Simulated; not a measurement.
# HgTe: stiffness from a series of strains

```yaml
crystal:
  lattice:
    - [0.00000, 2.92150, 2.92150]
    - [2.92150, 0.00000, 2.92150]
    - [2.92150, 2.92150, 0.00000]
  atoms:
    - { symbol: Hg, position: [0.00000, 0.00000, 0.00000] }
    - { symbol: Te, position: [0.50000, 0.50000, 0.50000] }
```

Atom numbers follow the list: Hg1, Te2.

Conventional cell: a = 5.843 Å, b = 5.843 Å, c = 5.843 Å, α = 90.00°, β = 90.00°, γ = 90.00°. Around Hg (atom 1) lie 6 Te at 2.92 Å. Te (atom 2) is surrounded by 6 Hg at 2.92 Å.

The cell is COD entry 1538296, as deposited and not checked against the literature; nothing was relaxed.

No spin–orbit coupling, which matters for the heavy atoms here.

Method: DFT, LDA, all-electron LAPW, scalar-relativistic.

Numerical set-up: a Γ-centred 10×10×10 k mesh, Fermi–Dirac smearing of 0.08 eV, basis error target 1 meV/atom, no spin polarisation.

The strain is applied along the Cartesian axes of the cell as listed (the other components stay zero). Fractional coordinates are held (clamped ions).

σ is the change of stress from the unstrained cell, whose pressure is 3.85 GPa (positive in compression); in σ tension is positive, so slopes are stress–strain coefficients at that pressure. In a metal the k mesh adds noise.

Only quantities that a quadratic follows smoothly over the whole series are listed; rougher ones are left out.

| εzz | σzz (GPa) | σxx (GPa) |
| --- | --- | --- |
| -0.0300 | -6.17 | -1.47 |
| -0.0200 | -3.89 | -0.93 |
| 0.0000 | 0.00 | 0.00 |
| 0.0100 | 1.60 | 0.42 |
| 0.0200 | 2.98 | 0.83 |
| 0.0300 | 4.13 | 1.24 |

Problem. Fit the series and read off the stiffness at zero strain.

Solution. Least-squares fits y = p0 + p1 x + p2 x² to the rows give σzz (GPa): p1 = 172, p2 = -1100; σxx (GPa): p1 = 44.8, p2 = -120. So C11 = 172 GPa and C12 = 45 GPa, which gives B = (C11 + 2 C12)/3 = 87 GPa.

Problem. One run, at εzz = -0.0100, is withheld. Predict its row.

Solution. The fits give -1.83, -0.47; the run gave -1.83, -0.45.

Cost: 7 timed runs behind this (inputs of 2 atoms) took 46 to 59 s of wall time each (median 50 s), on one thread of Arm Neoverse V1. Launch command: `dft run input.yaml --threads 1 --pin off --max-ram 3072MiB --backend cpu --events-out ev --progress --plain --runs-dir out`. The hosts were shared, and the program was a development build.
